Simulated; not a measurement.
Te4Mo3 under strain: Quadrupolar parameters

The cell is a diffraction structure from the COD, relaxed with PBE at fixed cell and then changed (z stretched by 3 %, ions relaxed).

```cif
data_structure
_symmetry_space_group_name_H-M 'P 1'
_symmetry_Int_Tables_number 1
_cell_length_a 7.1135
_cell_length_b 7.1135
_cell_length_c 7.1135
_cell_angle_alpha 91.363
_cell_angle_beta 91.363
_cell_angle_gamma 91.363
_cell_volume 359.65
loop_
_atom_site_label
_atom_site_type_symbol
_atom_site_fract_x
_atom_site_fract_y
_atom_site_fract_z
_atom_site_occupancy
Te1 Te 0.28395 0.28395 0.28395 1
Te2 Te 0.71605 0.71605 0.71605 1
Te3 Te 0.88186 0.61637 0.24793 1
Te4 Te 0.24793 0.88186 0.61637 1
Te5 Te 0.61637 0.24793 0.88186 1
Te6 Te 0.11814 0.38363 0.75207 1
Te7 Te 0.75207 0.11814 0.38363 1
Te8 Te 0.38363 0.75207 0.11814 1
Mo9 Mo 0.95165 0.25524 0.07996 1
Mo10 Mo 0.07996 0.95165 0.25524 1
Mo11 Mo 0.25524 0.07996 0.95165 1
Mo12 Mo 0.04835 0.74476 0.92004 1
Mo13 Mo 0.92004 0.04835 0.74476 1
Mo14 Mo 0.74476 0.92004 0.04835 1
```

Sites (sets of like atoms) are named by element and the number of their first atom in this list.

Level of theory: DFT, PBE, plane waves and PAW, scalar-relativistic, 420 eV cutoff, Γ-centred 5×5×5 k-points, Fermi–Dirac smearing 0.05 eV.

V_zz is the principal component of the electric field gradient with the largest magnitude, η = (V_xx − V_yy)/V_zz and C_Q = eQV_zz/h.

⁹⁷Mo: I = 5/2, Q = 255.0 mb. Q values from Pyykkö, Mol. Phys. 116, 1328 (2018).

(1) Give the quadrupolar parameters of the distinct sites.

## Answers

(1) 

```tsv
site	atoms (order as listed)	first shell	V_xx, V_yy, V_zz (10²¹ V/m²)	η	C_Q (MHz)
Te1	1, 2	3 Mo at 2.74 Å	4.85, 4.85, -9.70	0.00	–
Te3	3, 4, 5, 6, 7, 8	4 Mo at 2.74–2.87 Å	-0.39, -11.73, 12.12	0.93	–
Mo	9, 10, 11, 12, 13, 14	4 Mo at 2.69–2.77 Å, 5 Te at 2.74–2.87 Å	-1.06, -1.94, 3.00	0.29	18.5
```

An axis of threefold or higher order runs through Te1, so V_zz lies along it and η is zero.

Te has no stable isotope with a ground-state quadrupole moment in the table, so no C_Q is given.

With no gap above 0.1 eV, as in a metal, the gradients converge slowly in k; expect changes of a tenth or more on a denser mesh. Without spin–orbit coupling the gradients at and beside Te can be off by some per cent, at some sites by more. Where η is near 1 the sign of V_zz means little.

Cost: the run behind this (14 atoms in its input) needed 30 s of wall time on 4 threads of Intel Xeon 6975P-C (Granite Rapids), with a peak memory of 1.8 GiB. The command was `dft run input.yaml --threads 4 --pin off --max-ram 8192MiB --backend cpu --events-out ev --progress --plain --runs-dir out`. The host was shared, so the time is rough. The program was a development build.
